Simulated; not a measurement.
## Quadrupolar parameters in SnS under strain

The cell is a structure deposited in the COD, relaxed with PBE at fixed cell and then changed (z stretched by 3 %, ions relaxed).

```yaml
crystal:
  lattice:
    - [0.00000, 2.90000, 2.98700]
    - [2.90000, 0.00000, 2.98700]
    - [2.90000, 2.90000, 0.00000]
  atoms:
    - { symbol: Sn, position: [0.50000, 0.50000, 0.50000] }
    - { symbol: S, position: [0.00000, 0.00000, 0.00000] }
```

Atom numbers follow the list; atoms alike are taken as one site, whose name carries the number of the first.

All values are calculated (DFT, PBE, plane waves and PAW, scalar-relativistic, 420 eV cutoff, Γ-centred 13×13×13 k-points, Fermi–Dirac smearing 0.02 eV), not measured.

Conventions: |V_zz| ≥ |V_yy| ≥ |V_xx|, η = (V_xx − V_yy)/V_zz, C_Q = eQV_zz/h.

³³S: I = 3/2, Q = -69.40 mb. Q values from Pyykkö, Mol. Phys. 116, 1328 (2018).

Problem. What field gradients does the calculation give at each kind of site?

Solution. 

```
site  atoms (order as listed)          first shell  V_zz (10²¹ V/m²)     η  C_Q (MHz)
  Sn                        1   6 S at 2.90–2.99 Å              4.02  0.00          –
   S                        2  6 Sn at 2.90–2.99 Å              0.14  0.00     -0.243
```

An axis of threefold or higher order runs through Sn and S, so V_zz lies along it and η is zero.

Sn has no stable isotope with a ground-state quadrupole moment in the table, so no C_Q is given.

Without spin–orbit coupling (the program notes it for Sn) the gradients can shift by some per cent, and by up to a factor of two, as the program warns. With a gap of 0.4 eV on this mesh, the gradients can still move by some per cent as the k-mesh gets denser.

Timing: the run behind this (2 atoms in its input) took 13 s of wall time on one thread of Intel Xeon Platinum 8488C (Sapphire Rapids), with a peak memory of 0.54 GiB. Launch command: `dft run input.yaml --threads 1 --pin off --max-ram 3072MiB --backend cpu --events-out ev --progress --plain --runs-dir out`. The host was shared, so the time is rough. The program was a development build.
